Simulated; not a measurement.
## A film clamped to a substrate in Al2Ru

The calculation used DFT PBE, scalar-relativistic, plane waves, PAW. Settings: plane waves to 420 eV, k-mesh 10×10×10 (Γ-centred), Gaussian smearing 0.03 eV. No spin polarisation. Energies are free energies at this smearing, counted from the undisturbed cell; pressure is positive in compression.

The starting cell (relaxed at this level; it needn't be the usual structure):

```
Al Ru
1.0
     0.00000    4.02632    4.41770
     2.36907    0.00000    4.41770
     2.36907    4.02632    0.00000
Al Ru
4 2
Direct
  0.07901 0.42099 0.07901
  0.42099 0.07901 0.42099
  0.17099 0.82901 0.17099
  0.82901 0.17099 0.82901
  0.75000 0.75000 0.75000
  0.50000 0.50000 0.50000
```

The cell (6 atoms, V0 = 84.28 Å³) is strained by p along both x and y and by q along z, fractional coordinates fixed. τp = (1/V0) ∂E/∂p = (σxx + σyy)(1 + p)(1 + q) and τq = (1/V0) ∂E/∂q = σzz(1 + p)², with tension positive.

```csv
p,q,ΔE (meV/atom),τp (GPa),τq (GPa)
0.000,0.000,0.00,0.03,0.01
-0.050,0.000,103.97,-51.57,-9.77
0.050,0.000,74.86,31.42,8.30
0.000,-0.050,45.97,-10.25,-22.38
0.000,0.050,34.98,8.10,14.82
```

Get the second derivatives of the energy density.

Central differences give A = ∂τp/∂p = 830 GPa (C11 + C22 + 2 C12), C = ∂τq/∂q = 372 GPa (C33) and the cross term B = ∂τq/∂p = 181 GPa (C13 + C23); ∂τp/∂q = 183 GPa must equal B, and any difference shows higher-order terms. Steps this large leave an error of some per cent of A or C in all of these, which can swamp a small B. The ions are clamped.

A film of this crystal grows with z along the normal on a substrate that imposes p. How does its thickness respond, and what does the misfit cost?

Count p and q from the stress-free cell. A free surface needs τq = 0, so q = −(B/C) p = -0.49 p. The energy density left is (A − B²/C) p²/2 = M p², with the biaxial modulus M = 371 GPa; a misfit of 1 % costs 3.25 meV/atom, against 3.64 meV/atom if the thickness were held.

At p = -0.050 the energies along q are 198.6 (q = -0.050), 137.5 (q = -0.025), 104.0 (q = 0.000), 93.1 (q = 0.025), 100.7 (q = 0.050) meV/atom.

Does the linear rule hold at this misfit?

A parabola through the lowest point and its neighbours has its minimum at q = 0.027, 93.1 meV/atom. With the stress left in the starting cell, τp0 and τq0, linear elasticity gives q = −(τq0 + Bp)/C = 0.024 and E = V0(τp0 p + τq0 q + Ap²/2 + Bpq + Cq²/2)/N = 81.2 meV/atom. The energies differ by more than a tenth, so the quadratic law fails here: the gap holds the anharmonic part, with some error from the wide steps. Cubic terms also shift the vertex of so wide a parabola.

Forces appear on the atoms along this scan, and letting them relax would lower the energy and soften the response. The gap closes along the scan, which can put kinks into the curve.

Cost: 15 runs of about 7.5 core-minutes in all, on Intel Xeon Processor @ 2.70GHz (shared hosts).

The film resists in-plane misfit strongly and recovers little of its cost by changing thickness: at 1 % misfit, freeing the normal direction lowers the energy only from 3.64 to 3.25 meV/atom. The cross coupling is small beside both direct stiffnesses, so the film comes nowhere near conserving its volume. This suggests directional bonding through hybridisation of Ru d with Al s and p states, which resists changes in bond angle as well as length, unlike a simple free-electron metal.

Compression costs more than equal extension along either strain coordinate, because short-range repulsion rises steeply while stretched bonds soften. That asymmetry explains why the linear law gives too low an energy for the compressed film, although its predicted thickness change, 0.024, stays close to the fitted 0.027. For a film under tension the leading anharmonic term changes sign, so the same law would probably overestimate the cost. Since x and y are inequivalent in this orthorhombic lattice, the combined modulus can't predict the response to a substrate with unequal misfits along them.
